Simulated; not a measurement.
A plane-wave DFT run (scalar-relativistic PAW potentials unless the input names others): input and command.

```yaml
crystal:
  lattice:
    - [1.4095912178, 0.8138278691, 5.9455726809]
    - [-1.4095912178, 0.8138278691, 5.9455726809]
    - [0.0, -1.6276557381, 5.9455726809]
  atoms:
    - { symbol: Co, position: [0.5, 0.5, 0.5] }
    - { symbol: Pd, position: [0.0, 0.0, 0.0] }
    - { symbol: O, position: [0.1128397896, 0.1128397896, 0.1128397896] }
    - { symbol: O, position: [0.8871602104, 0.8871602104, 0.8871602104] }
basis:
  ecutwfc: 420
kpoints:
  mp_grid: { grid: [18, 18, 18] }
hamiltonian:
  xc: pbe
scf:
  occupations: { method: gaussian, width: 0.15 }
  max_iter: 100
output:
  forces: true
  eigenvalues: true
  stress: true
total_charge: 6
```

```bash
dft run input.yaml --threads 1 --pin off --max-ram 2560MiB --backend cpu --events-out ev --progress --plain --runs-dir out
```

Abridged log:
```
Basis set: ecut = 420 eV, 793 PW (Γ), FFT grids on a1−a3, a2−a3, a3, exchange–correlation on 40×40×90 points (8 copies of the dense FFT grid, shifted against one another)
Bands: 25, of which v1, the nominal top of the filled ones, is band 21 counted from 1 (20 counted from 0)
Symmetry: 12 space group operations
k-points: 580 of 5832
SCF iter   1: F=—  HF=-13417.386271 eV  |F-HF|=—  |Δ(HF+E_count)|=         —  Δρ=1.21e0  dr2=4.14e2  ethr=1.77e-3  ⟨swp⟩=5.7  Hψ=69666  notcnv=0
SCF iter   2: F=—  HF=-13336.672292 eV  |F-HF|=—  |Δ(HF+E_count)|=    8.07e1  Δρ=1.14e0  dr2=4.13e2  ethr=1.77e-3  ⟨swp⟩=6.0  Hψ=52709  notcnv=0  defer=23
SCF iter   3: F=—  HF=-13329.405004 eV  |F-HF|=—  |Δ(HF+E_count)|=    7.27e0  Δρ=7.43e-1  dr2=4.54e2  ethr=1.77e-3  ⟨swp⟩=4.4  Hψ=58931  notcnv=0
SCF iter   4: F=—  HF=-13320.206617 eV  |F-HF|=—  |Δ(HF+E_count)|=    9.20e0  Δρ=5.93e-1  dr2=2.71e2  ethr=1.77e-3  ⟨swp⟩=2.4  Hψ=30223  notcnv=0  defer=1
SCF iter   5: F=—  HF=-13310.527855 eV  |F-HF|=—  |Δ(HF+E_count)|=    9.68e0  Δρ=7.02e-1  dr2=1.83e2  ethr=1.77e-3  ⟨swp⟩=3.6  Hψ=37637  notcnv=0  defer=2
SCF iter   6: F=—  HF=-13308.818748 eV  |F-HF|=—  |Δ(HF+E_count)|=    1.71e0  Δρ=3.26e-1  dr2=8.58e1  ethr=1.77e-3  ⟨swp⟩=3.1  Hψ=39616  notcnv=0  defer=1
SCF iter   7: F=—  HF=-13308.130928 eV  |F-HF|=—  |Δ(HF+E_count)|=   6.88e-1  Δρ=2.67e-1  dr2=5.55e1  ethr=1.77e-3  ⟨swp⟩=3.0  Hψ=32381  notcnv=0
SCF iter   8: F=—  HF=-13307.838028 eV  |F-HF|=—  |Δ(HF+E_count)|=   2.93e-1  Δρ=2.71e-1  dr2=3.87e1  ethr=1.77e-3  ⟨swp⟩=2.5  Hψ=30410  notcnv=0
   ...
SCF iter  12: F=—  HF=-13306.904875 eV  |F-HF|=—  |Δ(HF+E_count)|=   4.62e-3  Δρ=9.45e-3  dr2=2.37e-2  ethr=2.48e-4  ⟨swp⟩=1.0  Hψ=16073  notcnv=0
SCF iter  13: F=—  HF=-13306.908810 eV  |F-HF|=—  |Δ(HF+E_count)|=   3.93e-3  Δρ=1.47e-2  dr2=9.32e-2  ethr=5.77e-5  ⟨swp⟩=1.9  Hψ=15022  notcnv=0  recentre
SCF iter  14: F=—  HF=-13306.911152 eV  |F-HF|=—  |Δ(HF+E_count)|=   2.34e-3  Δρ=9.90e-3  dr2=4.83e-2  ethr=5.77e-5  ⟨swp⟩=1.9  Hψ=15086  notcnv=0
SCF iter  15: F=—  HF=-13306.911144 eV  |F-HF|=—  |Δ(HF+E_count)|=   8.05e-6  Δρ=8.36e-4  dr2=2.96e-4  ethr=5.77e-5  ⟨swp⟩=1.0  Hψ=14516  notcnv=0
SCF iter  16: F=—  HF=-13306.911318 eV  |F-HF|=—  |Δ(HF+E_count)|=   1.74e-4  Δρ=9.37e-4  dr2=3.72e-4  ethr=7.23e-7  ⟨swp⟩=2.1  Hψ=19578  notcnv=0
SCF iter  17: F=—  HF=-13306.911334 eV  |F-HF|=—  |Δ(HF+E_count)|=   1.60e-5  Δρ=1.69e-4  dr2=1.11e-5  ethr=7.23e-7  ⟨swp⟩=1.0  Hψ=14500  notcnv=0
SCF iter  18: F=—  HF=-13306.911191 eV  |F-HF|=—  |Δ(HF+E_count)|=   1.43e-4  Δρ=4.38e-5  dr2=5.61e-7  ethr=2.71e-8  ⟨swp⟩=2.1  Hψ=18555  notcnv=0
SCF iter  19: F=-13306.911192 eV  HF=-13306.911192 eV  |F-HF|=3.33e-8  |Δ(HF+E_count)|=   3.66e-7  Δρ=1.82e-5  dr2=6.63e-8  ethr=2.44e-10  ⟨swp⟩=4.6  Hψ=72736  notcnv=0
the search or the solves at the SCF's close seem to have found levels that the self-consistency loop had missed (the run counts 2). By its estimate they hold under 1e-12 electrons; where the run keeps them, the occupations were computed again with them
SCF 1 converged in 19 iterations: F = -13306.911192 eV  dr2 = 6.63e-8
SCF converged after 19 iterations
Free energy (F): -13306.911192 eV
Harris-Foulkes:  -13306.911192 eV  (|F-HF|=3.33e-8)
Internal energy: -13306.799720 eV  (E = F + TS)
E sigma→0 (E₀):  -13306.855456 eV
Entropy (-TS):   -0.111472 eV (-27.868 meV/atom)
Fermi energy:    10.392334 eV
--- Forces (eV/Å), atoms counted from 1 ---
  atom   1  Co     0.00000000     0.00000000     0.00000000
  atom   2  Pd     0.00000000     0.00000000     0.00000000
  atom   3  O      0.00000000     0.00000000    -2.43695933
  atom   4  O      0.00000000     0.00000000     2.43695933
--- Stress (GPa, compression-positive) ---
       20.601901       0.000000       0.000000
        0.000000      20.601901       0.000000
        0.000000       0.000000     -30.297258
  P = ⅓ Tr σ = 3.6355 GPa (36.355 kbar)
```

Question: What should be changed?

Answer: The fault is a net charge on a solid that should be neutral, 6 electrons a cell too few, offset by a uniform background, so that energy and pressure hang on that convention (total_charge: not typed → 6, the first being the value of the sound run). Setting it back cures it. The run converged all the same, with a total energy on another zero, pressure 3.64 GPa (with the neutralising background of the charged cell), largest force 2.437 eV/Å, no gap on the mesh, so convergence alone doesn't show that an input is right. A reference run from the same start on usual settings converged with pressure 6.36 GPa, largest force 0.265 eV/Å, no gap on the mesh.

Time: 86 s on 1 thread of AMD EPYC 7R43 64-Core Processor (Zen 3), on a shared host, peak memory 0.74 GiB.